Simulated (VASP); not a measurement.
Input of a VASP 6.6.1 run:

File INCAR:

```
  PREC = Accurate
  ENCUT = 520
  EDIFF = 1E-7
  ISMEAR = -1
  SIGMA = 0.05
  LREAL = F
  LASPH = T
  NELM = 150
  ALGO = Normal
  ISIF = 2
  LWAVE = F
  LCHARG = F
  ISPIN = 2
  MAGMOM = 3.5 0
  LORBIT = 11
  LMAXMIX = 6
  GGA = PE
```

The input KPOINTS:

```
Automatic mesh
0
Gamma
  7 7 8
```

Contents of POSCAR:

```
PrSb
1.0
    4.1428790000      0.0000000000      0.0000000000
    0.0000000000      4.1428790000      0.0000000000
    0.0000000000      0.0000000000      3.4643780000
Pr Sb
1 1
Direct
    0.0000000000      0.0000000000      0.0000000000
    0.5000000000      0.5000000000      0.5000000000
```

Potentials or basis: VASP PAW PBE potentials, release 64 (Pr, Sb).

Launch:

```bash
$ cat potpaw_PBE.64/Pr/POTCAR potpaw_PBE.64/Sb/POTCAR > POTCAR
$ mpirun -np 1 vasp_std > vasp.out
```

Question: Predict the pressure.

Answer: -1.4 GPa.

Question: Estimate the band gap on the k mesh.

Answer: None (metal or under the smearing width).

Stress tensor (GPa, compression positive):
```
-1.26  0.00  0.00
 0.00 -1.26  0.00
 0.00  0.00 -1.74
```

Caveat: the magnetic or orbital state may not be the lowest; spin-orbit coupling is left out, which moves the levels of the heavy elements; without U or exact exchange the f levels are misplaced, which can close gaps and shift moments and volumes. The state reached can hang on the start; a lower one may exist.

The PBE single point behind this (2 atoms in its input) took 73 s on one MPI rank of AMD EPYC 9R45 (Zen 5). The host was shared, so the time is rough.
